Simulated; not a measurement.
A first try at a relaxation of the ions of BaRuO3, space group Pm-3m, using the program through its Python package.

Script `baruo3_relax.py`:
```python
"""Geometry optimisation of BaRuO3 from a disturbed start."""

import dft as az
from ase import Atoms
import matplotlib.pyplot as plt
import numpy as np

atoms = Atoms(
    ["Ba", "Ru", "O", "O", "O"],
    scaled_positions=[
        [0.0, 0.0, 0.0],
        [0.5, 0.5, 0.5],
        [0.5, 0.5, 0.0],
        [0.5, 0.0, 0.5],
        [0.0, 0.5, 0.5],
    ],
    cell=[
        [4.063668, 0.0, 0.0],
        [0.0, 4.063668, 0.0],
        [0.0, 0.0, 4.063668],
    ],
    pbc=True,
)
structure = az.Crystal.from_ase(atoms)
# a displaced start

job = (
    structure.move(3, to=[0.512304, 0.0, 0.5]).calculation()
    .functional("PBEsol")
    .pseudopotentials("paw")
    .basis(19 * az.Ha)
    .kpoints(5)
    .occupations("cold", width=0.15)
    .relax(max_steps=30, force_tolerance=-0.01)  # relax until the tolerances are met
)
steps = []


def collect(event):
    if event["event"] == "relax_step":
        steps.append(event["data"])


res = job.session().plan().execute(on_event=collect)
r = res.report
print("step   energy (eV)     max comp. (eV/A)  SCF")
for s in steps:
    print(f"{s['step']:4d} {s['lagrangian_ev']:15.5f} {s['allowed_force_max_ev_ang']:12.4f} {s['n_scf']:5d}")

first, last = steps[0], steps[-1]
symbols = [site.symbol for site in res.lattice.sites]
print(f"energy gained {first['lagrangian_ev'] - last['lagrangian_ev']:.4f} eV in {len(steps) - 1} steps")

moved = np.linalg.norm(np.array(last["positions_ang"]) - np.array(first["positions_ang"]), axis=1)
print("displacement by atom (A):", " ".join(f"{s}:{d:.3f}" for s, d in zip(symbols, moved)))

fig, (top, bottom) = plt.subplots(2, 1, sharex=True, figsize=(4.5, 4))
top.plot([s["lagrangian_ev"] - last["lagrangian_ev"] for s in steps], "o-")
top.set_ylabel("E - E(final) (eV)")
bottom.semilogy([max(s["allowed_force_max_ev_ang"], 1e-6) for s in steps], "s-")
bottom.set(xlabel="step", ylabel="largest force (eV/A)")
fig.tight_layout()
fig.savefig("relax.png", dpi=100)

n_atoms = len(r["lattice"]["sites"])
print("F =", round(r["free_energy_ev"], 4), "eV for", n_atoms, "atoms")
print("E(sigma -> 0) =", round(r["energy_sigma0_ev"], 4), "eV, TS =", round(r["entropy_ts_ev"], 5), "eV")
print("closed by", r["closed_by"], "after", r["n_iterations"], "iterations")
```

`python baruo3_relax.py` gives:
```text
Traceback (most recent call last):
  File "baruo3_relax.py", line 44, in <module>
    res = job.session().plan().execute(on_event=collect)
          ~~~~~~~~~~~^^
  ...
dft.RefusalError: invalid value for `relax.f_tol`: must be finite and > 0; got -0.01 eV/Å
```
(Library frames cut from the traceback.)

Why does it end like this?

The fault: force tolerance negative. Mended:

```diff
--- before
+++ after
@@ -33,3 +33,3 @@
     .occupations("cold", width=0.15)
-    .relax(max_steps=30, force_tolerance=-0.01)  # relax until the tolerances are met
+    .relax(max_steps=30)  # relax until the tolerances are met
 )
```

With that change:

`python baruo3_relax.py` gives:
```text
step   energy (eV)     max comp. (eV/A)  SCF
   1    -13362.98716       0.1976     7
   2    -13362.99154       0.0500     5
   3    -13362.98533       0.2103     7
   4    -13362.99214       0.0009     7
energy gained 0.0050 eV in 3 steps
displacement by atom (A): Ba:0.010 Ru:0.010 O:0.010 O:0.040 O:0.010
F = -13362.9921 eV for 5 atoms
E(sigma -> 0) = -13362.9846 eV, TS = 0.02268 eV
closed by deck_thresholds after 7 iterations
```

Notes:
- Total energies depend on the potentials; only differences at equal settings carry meaning. A total without «per atom» is that of the cell as typed.
- The run is spin-unpolarised.
- The mesh is modest for a metal, so energies can be off by several to tens of meV an atom and pressures by half a GPa or more; differences at equal mesh fare better.
- Energies along a relaxation are free energies. A last row that repeats the one before re-solves the same geometry more tightly.
- This cell is a computed structure, which may not be the phase found in nature.
- Hardware and time: 24 s on 1 thread of Arm Neoverse V1, with other jobs on the host, peak memory 0.46 GiB.

(A comment or docstring line of the script was reworded after the run, the code is as it ran; lines on the test bed's own set-up are left out of the output.)
